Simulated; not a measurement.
**ZnCu (Pm-3m): a single-point run**

Aim: a sound single-point run of ZnCu (Pm-3m). The structure is shown as the input types it.

Computed with an electronic-structure code (DFT PBE, scalar-relativistic, plane waves, PAW, unless a step's input says otherwise).

1 further run of the same task is left out (it didn't finish).

### Step 1. The system as given

Symmetry: Pm-3m, No. 221, cubic system. The conventional cell has a = 2.965 Å, b = 2.965 Å, c = 2.965 Å, α = 90.00°, β = 90.00°, γ = 90.00°. Around Zn (site symmetry m-3m) lie 8 Cu at 2.57 Å. Cu (site symmetry m-3m) is surrounded by 8 Zn at 2.57 Å.

As a file:

```xyz
2
Lattice="2.9652 0.0000 0.0000 0.0000 2.9652 0.0000 0.0000 0.0000 2.9652" Properties=species:S:1:pos:R:3 pbc="T T T"
Zn    1.4826    1.4826    1.4826
Cu    0.0000    0.0000    0.0000
```

### Step 2. Input and run

Contents of input.yaml:

```yaml
crystal:
  lattice:
    - [2.9652259791, 0.0, 0.0]
    - [0.0, 2.9652259791, 0.0]
    - [0.0, 0.0, 2.9652259791]
  atoms:
    - { symbol: Zn, position: [0.5, 0.5, 0.5] }
    - { symbol: Cu, position: [0.0, 0.0, 0.0] }
basis:
  ecutwfc: 420
  ecutrho_ratio: 4
kpoints:
  mp_grid: { grid: [1, 1, 1] }
hamiltonian:
  xc: pbe
scf:
  occupations: { method: gaussian, width: 0.05 }
  max_iter: 60
output:
  forces: true
  stress: true
```

Started as:

```
$ dft run input.yaml --threads 4 --pin off --max-ram 7168MiB --backend cpu --events-out ev --progress --plain --runs-dir out
```

What happens when this is run?

The run converged and reported no error. That alone doesn't make the input a sound one.

Look at the input: kpoints.mp_grid.grid is [1, 1, 1]. Band dispersion is ignored when only one k-point is used.

Run again and compare: set kpoints.mp_grid.grid to [12, 12, 12].

Of two timed runs behind this (inputs of 2 atoms), the shorter took 0.26 s of wall time and the longer 0.72 s, on 4 threads of Arm Neoverse V2. Of these: PBE single point, 0.72 s. The hosts were shared, and the program was a development build.
